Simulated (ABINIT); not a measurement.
# AlPt (Pm-3m) in ABINIT: convergence with cutoff

Aim: find how far cutoff must go before the results for AlPt settle, at PBE. This setting moves, with any that are tied to it; all else stays.

Program: ABINIT 10.8.3 (patched build). These are calculated values, not measurements. Logs are shortened: lines on timing, memory, paths and dates and some standing lists are left out, and cuts for length are marked. The log counts tension as positive stress, the text compression.

### 1 Starting point

The structure is cubic, space group Pm-3m (No. 221). Conventional cell: a = 3.092 Å, b = 3.092 Å, c = 3.092 Å, α = 90.00°, β = 90.00°, γ = 90.00°. Pt (site symmetry m-3m) has 8 Al at 2.68 Å as nearest neighbours. Al (site symmetry m-3m) has 8 Pt at 2.68 Å as nearest neighbours.

Measurements of this composition are mostly on another form, of space group No. 198.

### 2 With cutoff 17 Ha

run.abi

```
# Pseudopotentials
pp_dirpath "./"
pseudos "Pt.upf, Al.upf"

# Structure
acell 3*1.0
rprim
     5.8421752417     0.0000000000     0.0000000000
     0.0000000000     5.8421752417     0.0000000000
     0.0000000000     0.0000000000     5.8421752417
ntypat 2
znucl 78 13
natom 2
typat 1 2
xred
     0.5000000000     0.5000000000     0.5000000000
     0.0000000000     0.0000000000     0.0000000000

# Plane-wave basis
ecut 462.593566 eV

# k points
kptopt 1
ngkpt 9 9 9
nshiftk 1
shiftk 0.0 0.0 0.0

# Exchange and correlation
ixc 11

# Bands and occupations
nband 15
occopt 7
tsmear 0.05 eV

# SCF cycle
nstep 100
tolvrs 1.0e-10

# Output
iomode 3
prtwf 0
prtden 0
prteig 0
prtebands 0
enunit 1
```

Potentials or basis: PseudoDojo NC SR PBE v0.5 standard.

Started as:

```
$ abinit run.abi > log 2>&1
```

It took 11 s on 1 thread of Arm Neoverse V1, shared host; peak memory 0.06 GiB.

It converged, with:

| Quantity | Value |
| --- | --- |
| Free energy | -3610.0677 eV |
| Pressure | -111.4 GPa |
| Band gap on the k mesh | none (metal or under the smearing width) |
| Valence electrons inside the program's atomic spheres | Pt 14.56; Al 0.87 |

### 3 With cutoff 21 Ha

Changes to run.abi since step 2:

```diff
@@ -19,3 +19,3 @@
 # Plane-wave basis
-ecut 462.593566 eV
+ecut 571.439111 eV
```

Potentials or basis: PseudoDojo NC SR PBE v0.5 standard.

Started as:

```
$ abinit run.abi > log 2>&1
```

Run time: 15 s. Hardware: 1 thread of Arm Neoverse V1, shared host; peak memory 0.06 GiB.

Results (log left out):

| Item | Value |
| --- | --- |
| Free energy | -3615.1583 eV |
| Pressure | -62.4 GPa |
| Band gap on the k mesh | none (metal or under the smearing width) |
| Valence electrons inside the program's atomic spheres | Pt 14.58; Al 0.86 |

### 4 With cutoff 25 Ha

Changes to run.abi since step 3:

```diff
@@ -19,3 +19,3 @@
 # Plane-wave basis
-ecut 571.439111 eV
+ecut 680.284656 eV
```

Started as:

```
$ abinit run.abi > log 2>&1
```

Wall time 22 s (1 thread of Arm Neoverse V1, shared host); peak memory 0.07 GiB.

It converged, with:

* Free energy: -3617.3624 eV
* Pressure: -30.4 GPa
* Band gap on the k mesh: none (metal or under the smearing width)
* Valence electrons inside the program's atomic spheres: Pt 14.57; Al 0.87

### 5 With cutoff 29.5 Ha

Changes to run.abi since step 4:

```diff
@@ -19,3 +19,3 @@
 # Plane-wave basis
-ecut 680.284656 eV
+ecut 802.735894 eV
```

Started as:

```
$ abinit run.abi > log 2>&1
```

It took 23 s on 1 thread of Arm Neoverse V1, shared host; peak memory 0.07 GiB.

Results (log left out):

- Free energy: -3618.2415 eV
- Pressure: -10.7 GPa
- Band gap on the k mesh: none (metal or under the smearing width)
- Valence electrons inside the program's atomic spheres: Pt 14.57; Al 0.87

### 6 With cutoff 35.5 Ha

Changes to run.abi since step 5:

```diff
@@ -19,3 +19,3 @@
 # Plane-wave basis
-ecut 802.735894 eV
+ecut 966.004212 eV
```

Potentials or basis: PseudoDojo NC SR PBE v0.5 standard.

Started as:

```
$ abinit run.abi > log 2>&1
```

Run time: 29 s. Hardware: 1 thread of Arm Neoverse V1, shared host; peak memory 0.07 GiB.

It converged, with:

```yaml
Free_energy: -3618.4898 eV
Pressure: -1.9 GPa
Band_gap_on_the_k_mesh: none (metal or under the smearing width)
Valence_electrons_inside_the_program's_atomic_spheres: Pt 14.55; Al 0.86
```

### 7 With cutoff 42 Ha

Changes to run.abi since step 6:

```diff
@@ -19,3 +19,3 @@
 # Plane-wave basis
-ecut 966.004212 eV
+ecut 1142.878222 eV
```

Started as:

```
$ abinit run.abi > log 2>&1
```

It took 40 s on 1 thread of Arm Neoverse V1, shared host; peak memory 0.08 GiB.

Results (log left out):

```yaml
Free_energy: -3618.5095 eV
Pressure: -0.6 GPa
Band_gap_on_the_k_mesh: none (metal or under the smearing width)
Valence_electrons_inside_the_program's_atomic_spheres: Pt 14.54; Al 0.86
```

### 8 With cutoff 48.5 Ha

Changes to run.abi since step 7:

```diff
@@ -19,3 +19,3 @@
 # Plane-wave basis
-ecut 1142.878222 eV
+ecut 1319.752233 eV
```

Started as:

```
$ abinit run.abi > log 2>&1
```

It took 51 s on 1 thread of Arm Neoverse V1, shared host; peak memory 0.09 GiB.

Results (log left out):

```yaml
Free_energy: -3618.5099 eV
Pressure: -0.6 GPa
Band_gap_on_the_k_mesh: none (metal or under the smearing width)
Valence_electrons_inside_the_program's_atomic_spheres: Pt 14.58; Al 0.87
```

### 9 With cutoff 56.5 Ha

Changes to run.abi since step 8:

```diff
@@ -19,3 +19,3 @@
 # Plane-wave basis
-ecut 1319.752233 eV
+ecut 1537.443323 eV
```

Potentials or basis: PseudoDojo NC SR PBE v0.5 standard.

Started as:

```
$ abinit run.abi > log 2>&1
```

Run time: 65 s. Hardware: 1 thread of Arm Neoverse V1, shared host; peak memory 0.1 GiB.

The run converged. Its results:

- Free energy: -3618.5107 eV
- Pressure: -0.6 GPa
- Band gap on the k mesh: none (metal or under the smearing width)
- Valence electrons inside the program's atomic spheres: Pt 14.58; Al 0.87

### 10 With cutoff 67 Ha

Changes to run.abi since step 9:

```diff
@@ -19,3 +19,3 @@
 # Plane-wave basis
-ecut 1537.443323 eV
+ecut 1823.162878 eV
```

Potentials or basis: PseudoDojo NC SR PBE v0.5 standard.

Started as:

```
$ abinit run.abi > log 2>&1
```

run.abo:

```text
.Version 10.8.3 of ABINIT
 Symmetries : space group Pm -3 m (#221); Bravais cP (primitive cubic)
================================================================================
 Values of the parameters that define the memory need of the present run
     intxc =       0    ionmov =       0      iscf =       7    lmnmax =       8
     lnmax =       8     mgfft =      45  mpssoang =       4    mqgrid =    3001
     natom =       2  nloc_mem =       1    nspden =       1   nspinor =       1
    nsppol =       1      nsym =      48    n1xccc =    2501    ntypat =       2
    occopt =       7   xclevel =       2
       mpw =        5240          nfft =       91125          nkpt =          35
================================================================================
================================================================================

--------------------------------------------------------------------------------
------------- Echo of variables that govern the present computation ------------
--------------------------------------------------------------------------------
 -outvars: echo values of preprocessed input variables --------
            acell      1.0000000000E+00  1.0000000000E+00  1.0000000000E+00 Bohr
              amu      1.95080000E+02  2.69815390E+01
             ecut      6.70000000E+01 Hartree
           enunit           1
              ixc          11
         kptrlatt        9    0    0      0    9    0      0    0    9
          kptrlen      5.25795772E+01
            natom           2
            nband          15
            ngfft          45      45      45
             nkpt          35
            nstep         100
             nsym          48
           ntypat           2
           occopt           7
           prtden           0
        prtebands           0
           prteig           0
            prtwf           0
            rprim      5.8421752417E+00  0.0000000000E+00  0.0000000000E+00
                       0.0000000000E+00  5.8421752417E+00  0.0000000000E+00
                       0.0000000000E+00  0.0000000000E+00  5.8421752417E+00
          spgroup         221
           tolvrs      1.00000000E-10
           tsmear      1.83746611E-03 Hartree
            typat      1  2
           xangst      1.5457729990E+00  1.5457729990E+00  1.5457729990E+00
                       0.0000000000E+00  0.0000000000E+00  0.0000000000E+00
            xcart      2.9210876208E+00  2.9210876208E+00  2.9210876208E+00
                       0.0000000000E+00  0.0000000000E+00  0.0000000000E+00
             xred      5.0000000000E-01  5.0000000000E-01  5.0000000000E-01
                       0.0000000000E+00  0.0000000000E+00  0.0000000000E+00
            znucl       78.00000   13.00000

================================================================================

 chkinp: Checking input parameters for consistency.

================================================================================
== DATASET  1 ==================================================================

--- !DatasetInfo
iteration_state: {dtset: 1, }
dimensions: {natom: 2, nkpt: 35, mband: 15, nsppol: 1, nspinor: 1, nspden: 1, mpw: 5240, }
cutoff_energies: {ecut:  67.0, pawecutdg:  -1.0, }
electrons: {nelect:   2.10000000E+01, charge:   0.00000000E+00, occopt:   7.00000000E+00, tsmear:   1.83746611E-03, }
meta: {optdriver: 0, ionmov: 0, optcell: 0, iscf: 7, paral_kgb: 0, }
...

 Exchange-correlation functional for the present dataset will be:
  GGA: Perdew-Burke-Ernzerhof functional - ixc=11
  J.P.Perdew, K.Burke, M.Ernzerhof, PRL 77, 3865 (1996)

 Real(R)+Recip(G) space primitive vectors, cartesian coordinates (Bohr,Bohr^-1):
 R(1)=  5.8421752  0.0000000  0.0000000  G(1)=  0.1711691  0.0000000  0.0000000
 R(2)=  0.0000000  5.8421752  0.0000000  G(2)=  0.0000000  0.1711691  0.0000000
 R(3)=  0.0000000  0.0000000  5.8421752  G(3)=  0.0000000  0.0000000  0.1711691
 Unit cell volume ucvol=  1.9939935E+02 bohr^3
 Angles (23,13,12)=  9.00000000E+01  9.00000000E+01  9.00000000E+01 degrees

 getcut: wavevector=  0.0000  0.0000  0.0000  ngfft=  45  45  45
         ecut(hartree)=     67.000   => boxcut(ratio)=   2.04397

--- Pseudopotential description ------------------------------------------------
- pspini: atom type   1  psp file is ./Pt.upf
12 -101130 3 -1 1374                          pspcod,pspxc,lmax,lloc,mmax
     nproj     2     2     2     2

- pspini: atom type   2  psp file is ./Al.upf
12 -101130 2 -1 1876                          pspcod,pspxc,lmax,lloc,mmax
     nproj     2     2     2     0

   6.43051065E+02                                ecore*ucvol(ha*bohr**3)
--------------------------------------------------------------------------------

================================================================================

--- !BeginCycle
iteration_state: {dtset: 1, }
solver: {iscf: 7, nstep: 100, nline: 4, wfoptalg: 0, }
tolerances: {tolvrs: 1.00E-10, }
...

     iter   Etot(hartree)      deltaE(h)  residm     vres2
 ETOT  1  -132.75313343895    -1.328E+02 3.959E-01 4.247E+02
 ETOT  2  -132.89361541762    -1.405E-01 6.426E-02 8.462E+02
 ETOT  3  -132.97696506190    -8.335E-02 1.284E-02 1.153E+01
 ETOT  4  -132.97777885011    -8.138E-04 3.822E-03 6.411E-01
 ETOT  5  -132.97782868821    -4.984E-05 1.785E-03 8.846E-03
 ETOT  6  -132.97782936539    -6.772E-07 8.648E-04 1.059E-04
 ETOT  7  -132.97782937175    -6.363E-09 4.207E-04 7.379E-07
 ETOT  8  -132.97782937183    -7.452E-11 1.835E-04 1.176E-09
 ETOT  9  -132.97782937183    -6.196E-12 8.802E-05 6.873E-11

 At SCF step    9       vres2   =  6.87E-11 < tolvrs=  1.00E-10 =>converged.

 Cartesian components of stress tensor (hartree/bohr^3)
  sigma(1 1)=  1.99786100E-05  sigma(3 2)=  0.00000000E+00
  sigma(2 2)=  1.99786100E-05  sigma(3 1)=  0.00000000E+00
  sigma(3 3)=  1.99786100E-05  sigma(2 1)=  0.00000000E+00

--- !ResultsGS
iteration_state: {dtset: 1, }
comment   : Summary of ground state results
lattice_vectors:
- [  5.8421752,   0.0000000,   0.0000000, ]
- [  0.0000000,   5.8421752,   0.0000000, ]
- [  0.0000000,   0.0000000,   5.8421752, ]
lattice_lengths: [   5.84218,    5.84218,    5.84218, ]
lattice_angles: [ 90.000,  90.000,  90.000, ] # degrees, (23, 13, 12)
lattice_volume:   1.9939935E+02
convergence: {deltae: -6.196E-12, res2:  6.873E-11, residm:  8.802E-05, diffor: null, }
etotal    :  -1.32977829E+02
entropy   :   0.00000000E+00
fermie    :   4.68664003E-01
cartesian_stress_tensor: # hartree/bohr^3
- [  1.99786100E-05,   0.00000000E+00,   0.00000000E+00, ]
- [  0.00000000E+00,   1.99786100E-05,   0.00000000E+00, ]
- [  0.00000000E+00,   0.00000000E+00,   1.99786100E-05, ]
pressure_GPa:  -5.8779E-01
xred      :
- [  5.0000E-01,   5.0000E-01,   5.0000E-01, Pt]
- [  0.0000E+00,   0.0000E+00,   0.0000E+00, Al]
cartesian_forces: # hartree/bohr
- [ -0.00000000E+00,  -0.00000000E+00,  -0.00000000E+00, ]
- [ -0.00000000E+00,  -0.00000000E+00,  -0.00000000E+00, ]
force_length_stats: {min:   0.00000000E+00, max:   0.00000000E+00, mean:   0.00000000E+00, }
...

 Integrated electronic density in atomic spheres:
 ------------------------------------------------
 Atom  Sphere_radius  Integrated_density
    1        2.00000         14.55562849
    2        2.00000          0.87421290
================================================================================

 ----iterations are completed or convergence reached----

 Mean square residual over all n,k,spin=   49.055E-08; max=  88.017E-06
 reduced coordinates (array xred) for    2 atoms
       0.500000000000      0.500000000000      0.500000000000
       0.000000000000      0.000000000000      0.000000000000
 rms dE/dt=  0.0000E+00; max dE/dt=  0.0000E+00; dE/dt below (all hartree)
    1       0.000000000000      0.000000000000      0.000000000000
    2       0.000000000000      0.000000000000      0.000000000000

 cartesian coordinates (angstrom) at end:
    1      1.54577299895601     1.54577299895601     1.54577299895601
    2      0.00000000000000     0.00000000000000     0.00000000000000

 cartesian forces (hartree/bohr) at end:
    1     -0.00000000000000    -0.00000000000000    -0.00000000000000
    2     -0.00000000000000    -0.00000000000000    -0.00000000000000
 frms,max,avg= 0.0000000E+00 0.0000000E+00   0.000E+00  0.000E+00  0.000E+00 h/b

 cartesian forces (eV/Angstrom) at end:
    1     -0.00000000000000    -0.00000000000000    -0.00000000000000
    2     -0.00000000000000    -0.00000000000000    -0.00000000000000
 frms,max,avg= 0.0000000E+00 0.0000000E+00   0.000E+00  0.000E+00  0.000E+00 e/A
 length scales=  1.000000000000  1.000000000000  1.000000000000 bohr
              =  0.529177210544  0.529177210544  0.529177210544 angstroms
 Fermi (or HOMO) energy (eV) =  12.75300   Average Vxc (eV)= -12.46938
 Eigenvalues (   eV  ) for nkpt=  35  k points:
 kpt#   1, nband= 15, wtk=  0.00137, kpt=  0.0000  0.0000  0.0000 (reduced coord)
 -86.16536  -40.30624  -40.30624  -40.30624    1.28249    7.25849    7.25849   10.20909
  10.20909   10.20909   16.69251   16.69251   16.69251   21.85127   21.85127
 prteigrs : prtvol=0 or 1, do not print more k-points.

--- !EnergyTerms
iteration_state     : {dtset: 1, }
comment             : Components of total free energy in Hartree
kinetic             :  3.82566940296123E+01
hartree             :  2.99828679745784E+01
xc                  : -2.49264207714942E+01
Ewald energy        : -8.82744100235137E+01
psp_core            :  3.22494061499759E+00
local_psp           : -9.95731258916257E+01
non_local_psp       :  8.33168032430360E+00
internal            : -1.32977773743142E+02
'-kT*entropy'       : -5.56286915338426E-05
total_energy        : -1.32977829371833E+02
total_energy_eV     : -3.61851107718911E+03
band_energy         : -1.12435294216500E+01
...

 Cartesian components of stress tensor (hartree/bohr^3)
  sigma(1 1)=  1.99786100E-05  sigma(3 2)=  0.00000000E+00
  sigma(2 2)=  1.99786100E-05  sigma(3 1)=  0.00000000E+00
  sigma(3 3)=  1.99786100E-05  sigma(2 1)=  0.00000000E+00

-Cartesian components of stress tensor (GPa)         [Pressure= -5.8779E-01 GPa]
- sigma(1 1)=  5.87791000E-01  sigma(3 2)=  0.00000000E+00
- sigma(2 2)=  5.87791000E-01  sigma(3 1)=  0.00000000E+00
- sigma(3 3)=  5.87791000E-01  sigma(2 1)=  0.00000000E+00

== END DATASET(S) ==============================================================
================================================================================

 -outvars: echo values of variables after computation  --------
            acell      1.0000000000E+00  1.0000000000E+00  1.0000000000E+00 Bohr
           etotal     -1.3297782937E+02
            fcart     -0.0000000000E+00 -0.0000000000E+00 -0.0000000000E+00
                      -0.0000000000E+00 -0.0000000000E+00 -0.0000000000E+00
            rprim      5.8421752417E+00  0.0000000000E+00  0.0000000000E+00
                       0.0000000000E+00  5.8421752417E+00  0.0000000000E+00
                       0.0000000000E+00  0.0000000000E+00  5.8421752417E+00
           strten      1.9978610019E-05  1.9978610019E-05  1.9978610019E-05
                       0.0000000000E+00  0.0000000000E+00  0.0000000000E+00
           xangst      1.5457729990E+00  1.5457729990E+00  1.5457729990E+00
                       0.0000000000E+00  0.0000000000E+00  0.0000000000E+00
             xred      5.0000000000E-01  5.0000000000E-01  5.0000000000E-01
                       0.0000000000E+00  0.0000000000E+00  0.0000000000E+00
 Calculation completed.
```

It took 90 s on 1 thread of Arm Neoverse V1, shared host; peak memory 0.12 GiB.

Results:

* Free energy: -3618.5111 eV
* Pressure: -0.6 GPa
* Band gap on the k mesh: none (metal or under the smearing width)
* Valence electrons inside the program's atomic spheres: Pt 14.56; Al 0.87

### 11 The series at a glance

```tsv
cutoff	energy less the tightest run, at zero smearing (meV/atom)	pressure (GPa)	SCF cycles	CPU time (s)	peak memory (GiB)
17 Ha	4221.64	-111.37	8	11	0.06
21 Ha	1676.37	-62.42	8	15	0.06
25 Ha	574.34	-30.40	9	22	0.07
29.5 Ha	134.78	-10.75	8	23	0.07
35.5 Ha	10.62	-1.90	8	29	0.07
42 Ha	0.80	-0.59	8	40	0.08
48.5 Ha	0.60	-0.59	8	51	0.09
56.5 Ha	0.21	-0.58	9	65	0.1
67 Ha	0.00	-0.59	9	90	0.12
```

Against the tightest run, the energy stays within 1 meV/atom from 42 Ha on; the pressure stays within 0.1 GPa from 42 Ha on. The tightest run that finished is the yardstick and may itself not be fully converged.
